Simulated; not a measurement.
TiGa: enthalpy under pressure, worked through

Method: DFT PBE, scalar-relativistic, plane waves, PAW. (420 eV cutoff, 16×16×10 k-mesh, Gaussian smearing of 0.10 eV, no spin polarisation)

Starting point, cell and atoms relaxed:

```
Ti Ga
1.0
     2.81732    0.00000    0.00000
     0.00000    2.81732    0.00000
     0.00000    0.00000    3.96872
Ti Ga
1 1
Direct
  0.50000 0.50000 0.50000
  0.00000 0.00000 0.00000
```

Cell and atoms were relaxed at each target pressure within the start's symmetry (P4/mmm), at zero temperature; other phases can be more stable under pressure. H = E + PV with P the target; E is the free energy at the smearing used, whose derivative the pressure is, per atom and counted from zero pressure. The mesh named is that at zero pressure; some other pressures ran on another.

```csv
P (GPa),V (Å³/atom),E − E0 (meV),H − H0 (meV)
0,15.750,0.0,0.0
1,15.627,0.4,97.9
4,15.255,6.0,386.8
12,14.458,44.7,1127.6
25,13.504,152.9,2260.1
50,12.257,437.6,4262.8
90,10.985,981.0,7151.8
```

Task: Thermodynamics gives dH/dP = V along a relaxed path. Integrate V over P by the trapezoid rule and compare with the computed enthalpies.

Result: With 1 eV/Å³ = 160.22 GPa, each step adds the mean volume times ΔP / 160.22:
| P (GPa) | ∫V dP (meV) | H − H0 (meV) | difference (meV) |
| --- | --- | --- | --- |
| 1 | 97.9 | 97.9 | 0.0 |
| 4 | 387.0 | 386.8 | 0.2 |
| 12 | 1128.9 | 1127.6 | 1.2 |
| 25 | 2263.3 | 2260.1 | 3.2 |
| 50 | 4273.2 | 4262.8 | 10.4 |
| 90 | 7174.5 | 7151.8 | 22.7 |

V(P) curves upward, so the trapezoid rule runs high; integrating a smooth curve through the same points puts that excess at about 22.4 meV at 90 GPa, against the 22.7 meV found.

Task: At 90 GPa, how much of the enthalpy change is stored energy and how much is the PV term?

Result: E rises by 981 meV/atom and PV is 90 × 10.985 / 160.22 = 6171 meV/atom, so PV makes 86 % of ΔH. So between rival structures at high pressure a small difference in volume can outweigh the difference in energy: 1 % of this volume is worth 61.7 meV/atom at this pressure.

Task: What bulk modulus do the lowest pressures give, and how is the compression shared among the axes?

Result: From the pressures that the runs reached, -0.95 GPa (15.882 Å³) and 0.93 GPa (15.627 Å³), B = −ΔP/Δln V = 1.88 / 0.0162 = 116 GPa, a mean over that range. The linear compressibilities −Δln(length)/ΔP are 3.02 along a, 3.02 along b, 2.60 along c (in TPa⁻¹). With fixed angles they add up to 1/B: 8.63 against 8.64. Softest: a and b, at 35 % of the volume change per axis.

Cost: 8 of the runs behind this (inputs of 2 atoms) took 14 to 44 s of wall time each (median 17 s), on one thread (processor not recorded). Of these: PBE cell relaxation, 44 s. The program was a development build.
